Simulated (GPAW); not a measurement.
The system is PtS2.

```
Pt S
1.0
     3.54320    0.00000    0.00000
    -1.77160    3.06850    0.00000
     0.00000    0.00000    5.03880
Pt S
1 2
Direct
  0.00000 0.00000 0.00000
  0.66667 0.33333 0.77300
  0.33333 0.66667 0.22700
```

- Program: GPAW 26.7.0
- Task: relaxation of cell and atoms
- Functional: revPBE
- Dispersion: D3(BJ)
- Potentials or basis: the program's PAW data sets (release 1.2.1) made for this functional
- Cutoff: 600 eV
- Basis: pw
- k mesh: 9 × 9 × 5
- Occupations: fermi-dirac, width 0.05 eV
- Spin: no spin polarisation

At the start: pressure 6.3 GPa; volume 18.26 Å³/atom.

Q: Where does the relaxation end?

A: Over 14 steps the energy falls by 79.8 meV/atom and the volume is 16.42 Å³/atom (-10.1 %); space group P-3m1 (No. 164, to 0.05 Å).

The path:
```csv
step,energy change (eV),largest force (eV/Å),pressure (GPa),volume (Å³)
1,0.0000,1.4454,6.33,54.78
2,-0.0670,0.9846,2.86,55.35
3,-0.1175,0.2722,-2.09,56.08
4,-0.1235,0.1604,-2.63,55.98
5,-0.1422,0.1060,-3.29,55.10
6,-0.1579,0.2288,-2.61,53.77
7,-0.1692,0.1909,-0.81,52.37
8,-0.1757,0.0726,0.63,51.65
9,-0.1843,0.0899,2.02,51.01
10,-0.1991,0.2699,3.33,50.14
11,-0.2207,0.3718,3.89,48.94
12,-0.2333,0.2680,2.27,48.86
13,-0.2387,0.0976,0.43,49.26
14,-0.2393,0.0051,0.02,49.25
```

Final structure:
```
Pt S
1.0
     3.57534    0.00000    0.00000
    -1.78767    3.09633    0.00000
     0.00000    0.00000    4.44912
Pt S
1 2
Cartesian
  0.0000 0.0000 0.0000
  1.7877 1.0321 3.2438
  0.0000 2.0642 1.2054
```

Caveat: the real-space grid changes only in steps as the cell moves; the volume moved by -10 % from the deposited cell, more than functionals usually miss; pairwise dispersion overbinds metals, which lowers pressure and volume.

The revPBE+D3(BJ) cell relaxation behind this (3 atoms in its input) took 8.3 min of wall time on one thread of Arm Neoverse V2. The host was shared, so the time is rough.
